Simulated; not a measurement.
Runs of the program on Al2O3. It takes space group R-3 (No. 148, trigonal). The conventional cell has a = 4.798 Å, b = 4.798 Å, c = 13.388 Å, α = 90.00°, β = 90.00°, γ = 120.00°. Al (site symmetry 3) has 6 O at 1.83 to 2.00 Å as nearest neighbours. Al (site symmetry -3) is surrounded by 6 O at 1.92 Å. Al (site symmetry -3) is surrounded by 6 O at 1.91 Å. O (site symmetry 1) has 4 Al at 1.83 to 2.00 Å as nearest neighbours. Measurements of this composition are mostly on another form, of space group No. 167.

```csv
task,level,cell,k mesh,points for each segment of the path,target pressure (GPa),gap on the mesh (eV),pressure (GPa),relaxed volume (Å³/atom),largest force (eV/Å)
relaxation of cell and atoms,RPBE+D3(BJ),relaxed,7 × 7 × 7,-,-,6.50,0.0,8.61,0.01
band structure,BLYP,as given,7 × 7 × 7,10,-,6.30,11.6,-,0.23
band structure,LDA,as given,5 × 5 × 5,10,-,(c),-3.9,-,0.07
relaxation of cell and atoms,PBE,relaxed to 30 GPa,5 × 5 × 5,-,30,(a),30.0,-,-
band structure,PBE,as given,5 × 5 × 5,10,-,6.07,8.0,-,0.25
relaxation of cell and atoms,revPBE,relaxed,7 × 7 × 7,-,-,(b),0.0,9.38,-
```

Alike in all rows: potentials or basis built-in PAW; no spin polarisation; cutoff (eV) 420; smearing fermi-dirac 0.05 eV.

**Question.** Fill in the values left out.

**Answer.** (a) 6.86; (b) 5.57; (c) 5.98.

Caveats: the PAW data sets come from PBE, with cores solved anew for the run's functional, which leaves a small shift of forces and pressure (some runs); odd divisions of the mesh miss points on the zone boundary, where band edges often lie, so the gap on the mesh can be too wide (some runs); the plane-wave basis is chosen anew once the cell has moved, so the energies of steps on either side of that aren't comparable (some runs).

A k mesh can miss the band edges.

Wall times with 10 atoms in the input: PBE band structure, 4.4 s; LDA band structure, 4.6 s; BLYP band structure, 7.6 s; PBE cell relaxation, 13 s; RPBE+D3(BJ) cell relaxation, 19 s; revPBE cell relaxation, 33 s. They ran on 4 threads of Arm Neoverse V1 or Arm Neoverse V2. Launch command: `dft run input.yaml --threads 4 --pin off --max-ram 11264MiB --backend cpu --events-out ev --progress --plain --runs-dir out`. Each time covers all that its run computed. The hosts were shared, so the times are rough. The program was a development build.
